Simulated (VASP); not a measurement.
GaAs:

```
As Ga
1.0
     3.99359    0.00000    0.00000
    -1.99680    3.45855    0.00000
     0.00000    0.00000    6.58611
As Ga
2 2
Direct
  0.66667 0.33333 0.87402
  0.33333 0.66667 0.37402
  0.66667 0.33333 0.49998
  0.33333 0.66667 0.99998
```

Measurements of this composition are mostly on another form, of space group No. 216.

Base run:

| Property | Result |
| --- | --- |
| Program | VASP 6.6.1 |
| Functional | PBE |
| Potentials or basis | VASP PAW PBE potentials, release 54 (As, Ga_d) |
| Cutoff | 520 eV |
| k mesh | 8 × 8 × 4 |
| Occupations | fermi-dirac, width 0.05 eV |
| Spin | no spin polarisation |

Its results: band gap on the k mesh 0.47 eV, direct.

Q: The run is repeated on the same cell with these changes: potentials or basis from VASP PAW PBE potentials, release 54 (As, Ga_d) to VASP PAW PBE potentials, release 54 (As, Ga); cutoff from 520 eV to 500 eV; further incar settings from ALGO = Fast; EDIFF = 1e-06 to ALGO = Normal; EDIFF = 1e-06; valence electrons from 36 to 16. What comes out?

A: Band gap on the k mesh 0.53 eV, direct.

Timing: of two timed runs behind this (PBE band structure; inputs of 4 atoms), the shorter took 95 s of wall time and the longer 5.3 min, on one MPI rank of AMD EPYC 7R43 (Zen 3). Launch command: `mpirun -np 1 vasp_std > vasp.out`. The hosts were shared, so the times are rough.
